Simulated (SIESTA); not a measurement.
**AlIr under changes of volume**

One of the cells (13.427 Å³/atom); the others are scaled copies at fixed shape and fractional positions:

```xyz
2
Lattice="2.9946 0.0000 0.0000 0.0000 2.9946 0.0000 0.0000 0.0000 2.9946" Properties=species:S:1:pos:R:3 pbc="T T T"
Ir    1.4973    1.4973    1.4973
Al    0.0000    0.0000    0.0000
```

The cell comes from a database or a generator and needn't be the stable form of this composition.

| Quantity | Value |
| --- | --- |
| Program | SIESTA 5.4.2 |
| Functional | LDA |
| Potentials or basis | PseudoDojo 0.4 standard (LDA files) |
| Basis | DZP (energy shift 0.003 Ry; two zetas on semicore shells) |
| Grid cutoff | 800 Ry |
| Energy shift | 0.003 Ry |
| k mesh | 9 × 9 × 9 |
| Occupations | fermi-dirac, width 0.05 eV |
| Spin | no spin polarisation |

```tsv
volume (Å³/atom)	energy over the lowest point (meV/atom)	pressure (GPa)
12.621	13.70	10.3
12.890	1.91	4.0
13.158	0.00	-1.4
13.427	?	?
13.695	21.18	-10.7
13.964	42.50	-14.5
14.232	69.84	-17.9
```

**Question.** What does the run at 13.427 Å³/atom give?

**Answer.** Energy over the lowest point 6.70 meV/atom; pressure -6.3 GPa.

Worked out: A Birch-Murnaghan fit of order 3 (a polynomial in V^(-2/3)) to the other rows has its minimum at 13.08 Å³/atom with B0 = V·E''(V) = 261 GPa and B' = 4.8. It gives 6.74 meV/atom at 13.427 Å³/atom, against the run's 6.70, and -dE/dV = -6.4 GPa, against -6.3.

Energies are extrapolated to zero smearing.

Caveats: short orbitals over semicore shells can move pressures by several GPa; the basis of atomic orbitals isn't converged, which shifts pressures, moduli and gaps.

Cost: 7 timed runs behind this (LDA single point; inputs of 2 atoms) took 1.8 to 2.2 min of wall time each (median 1.9 min), on one thread of Arm Neoverse V1. Launch command of the longest: `siesta AlIr.fdf > AlIr.out 2>&1`. The hosts were shared with other jobs, which can slow a run.
